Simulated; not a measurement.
## Cl on a I site in La2TeI2

All numbers are calculated (PBEsol, no spin polarisation, no spin-orbit coupling; PAW set soft_2, 420 eV, k-mesh 3×2×3 shifted by half a step), not measured.

The relaxed host crystal (no gap at this level of theory):

```
CELL_PARAMETERS angstrom
2.23364 1.28959 10.99504
-2.23364 1.28959 10.99504
0.00000 -2.57919 10.99504
ATOMIC_POSITIONS crystal
I 0.28082 0.28082 0.28082
I 0.71918 0.71918 0.71918
La 0.11334 0.11334 0.11334
La 0.88666 0.88666 0.88666
Te 0.50000 0.50000 0.50000
```

Supercell of 25 atoms, rows of the matrix [[1,1,-2],[0,0,-1],[-2,3,-1]] times the cell vectors; Cl on a I site at (0.281, 0.281, 0.281) in fractions of the cell above. Atoms are relaxed at the host's cell.

Nearest atoms to the Cl atom: in the perfect crystal La 3.27 Å, La 3.27 Å, La 3.27 Å; relaxed La 2.93 Å, La 2.93 Å, La 2.95 Å.

```tsv
charge	gap of the cell on the mesh (eV)
0	0.00
```

Formation energy of the neutral defect: -0.98 eV, taking atoms from and to the elements' standard states (no corrections for gases), so it belongs to those chemical potentials alone.

The negative sign shows that Cl binds the host's other elements more strongly than I does.

Caveats: small supercell, so energies and levels can be off by tenths of an eV; the atoms kept the symmetry of the start, so a distorted state could lie lower.

Wall time of the runs, where recorded: PBEsol single point (25 atoms), 16 s; PBEsol cell relaxation (5 atoms), 52 s; PBEsol relaxation (25 atoms), 3 min. They ran on 8 threads of Arm Neoverse V2. Each time covers all that its run computed. The machines were shared, so the times are rough. The program was a development build.
